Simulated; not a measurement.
# SCF questions for MnO

We look at MnO: an experimental structure (space group Fm-3m), with 2 atoms per cell. The computed pressure is over 10 GPa in size, so the cell is far from the computed equilibrium volume. Source: COD entry 1010393; it may be a high-temperature, high-pressure or metastable form.

```xyz
2
Lattice="0.0000 2.2040 2.2040 2.2040 0.0000 2.2040 2.2040 2.2040 0.0000" Properties=species:S:1:pos:R:3 pbc="T T T"
Mn    0.0000    0.0000    0.0000
O     2.2040    2.2040    2.2040
```

Atoms are numbered from 1 in the order listed.

These are results of a development build ahead of 0.2.0, DFT, PBE, PAW, plane waves, scalar-relativistic, not measurements.

| Setting | Value |
| --- | --- |
| Plane-wave cutoff | 420 eV |
| k-point mesh | 8×8×8 (Γ-centred) |
| Occupations | Fermi–Dirac smearing, 0.1 eV |
| Spin | off |

The starting density is a sum of atomic densities corrected by a trained network, so it is already close to self-consistency.

A semilocal functional without U tends to delocalise d and f electrons, and can give a metal where the real compound is an insulator. Spin is off, though the compound may be magnetic.

Default run: converged in 6 iterations, with no gap on the k-mesh. The search for lower states is off, and runs that name a mixer don't switch to direct minimisation.

Q: Change to Broyden, β 0.7, preconditioner LDOS (limit 50 iterations). Does it converge, and to what?

A: Converged in 6 iterations: the same free energy.

Q: What happens with Anderson, β 1.0, history 12, no preconditioner (limit 50 iterations)?

A: Converged in 6 iterations: the same free energy.

Q: Change to k-point mesh 4x4x4 (limit 50 iterations). Does it converge, and to what?

A: Converged in 6 iterations: free energy shifted by -17.2 meV/atom, pressure -31.5 GPa against -31.0.

Q: What happens with linear mixing, β 1.0, Kerker (limit 50 iterations)?

A: Not converged after 50 iterations. The run falls into a cycle of 2 steps and the residual stays around 9e+02 eV: the energy estimate swings by 190 eV, as each step overshoots and the next one undoes it.

Q: Rank these settings by the iterations they needed, fewest first.
A. iteration limit 8
B. Broyden, β 0.7, preconditioner LDOS
C. linear mixing, β 0.4, Kerker
D. linear mixing, β 0.1, no preconditioner

A: A (5), B (6), C (11), D (39).

Run times: 8 timed runs behind this (inputs of 2 atoms; 1 unconverged or failed) lasted 0.36 to 6 s of wall time each (median 0.57 s), on 2 threads of Arm Neoverse V1. Launch command: `dft run input.yaml --threads 2 --pin off --max-ram 5120MiB --backend cpu --events-out ev --progress --plain --runs-dir out`. The hosts were shared with other jobs, which can slow a run.
